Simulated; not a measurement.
# Ta₂O₅ — Ta-181 nuclear quadrupole resonance

Cell: a computed structure from the Materials Project (it need not be an observed phase).

Space group Cm (No. 8); a = 12.6606, b = 6.9987, c = 7.1618 Å, β = 121.89°.

```csv
site,Wyckoff,site symmetry,x,y,z
Ta1,4b,1,0.5142,0.7361,0.9848
Ta2,2a,m,0.7882,0.0000,0.0252
Ta4,2a,m,0.7406,0.0000,0.4723
Ta5,2a,m,0.3082,0.0000,0.5718
Ta6,2a,m,0.2440,0.0000,0.9785
O7,2a,m,0.9620,0.0000,0.0796
O8,2a,m,0.8324,0.0000,0.3215
O9,4b,1,0.3627,0.7309,0.6499
O10,4b,1,0.6634,0.7917,0.9648
O11,4b,1,0.3644,0.7993,0.0305
O12,2a,m,0.7143,0.0000,0.7063
O13,4b,1,0.6236,0.8049,0.2885
O14,2a,m,0.4722,0.0000,0.8634
O15,2a,m,0.2792,0.0000,0.2851
O20,2a,m,0.1931,0.0000,0.6584
O21,2a,m,0.0594,0.0000,0.8802
```

One atom of each set is listed; the run and its k-mesh use a cell of 21 atoms with edges of 7.23, 7.23, 7.16 Å.

The numbers come from a DFT calculation (PBE, plane waves and PAW (field gradients read without the response of the frozen cores, which leaves them typically 4 to 6 % off), scalar-relativistic, 420 eV cutoff, Γ-centred 4×4×4 k-points, Fermi–Dirac smearing 0.02 eV).

Ta-181: I = 7/2, Q = 3170 mb (year-2017 value). Static lattice, zero field.

(1) At which frequencies do the Ta-181 NQR lines lie?

Answers

(1) For I = 7/2 and η = 0 the lines are |C_Q|/14 times 1, 2 and 3; η shifts the lowest up most. At large η the states mix, and weaker lines appear at sums of the main ones; lines under 5 % of the strongest are left out.

| site | atoms | V_zz (10²¹ V/m²) | C_Q (MHz) | η | line frequencies (MHz) |
| --- | --- | --- | --- | --- | --- |
| Ta1 | 2 | 12.94 | 992 | 0.81 | 129.3, 162.5, 197.6 |
| Ta2 | 1 | -41.2 | -3157 | 0.74 | 409.8, 482.5, 637.5, 892.3 |
| Ta4 | 1 | -33.7 | -2586 | 0.27 | 228.6, 356.9, 549.9 |
| Ta5 | 1 | 37.7 | 2893 | 0.71 | 375.5, 430.9, 586.9, 806.4 |
| Ta6 | 1 | -16.92 | -1297 | 0.60 | 169.1, 171.4, 267.5, 340.5 |

Without spin–orbit coupling the gradients at and beside Ta can be off by some per cent, at some sites by more.

Cost: the run behind this (21 atoms in its input) took 1.9 min of wall time on one thread of Intel Xeon Platinum 8259CL (Skylake/Cascade Lake), with a peak memory of 0.81 GiB. Command: `dft run input.yaml --threads 1 --pin off --max-ram 3072MiB --backend cpu --events-out ev --progress --plain --runs-dir out`. The host was shared, so the time is rough. The program was a development build.
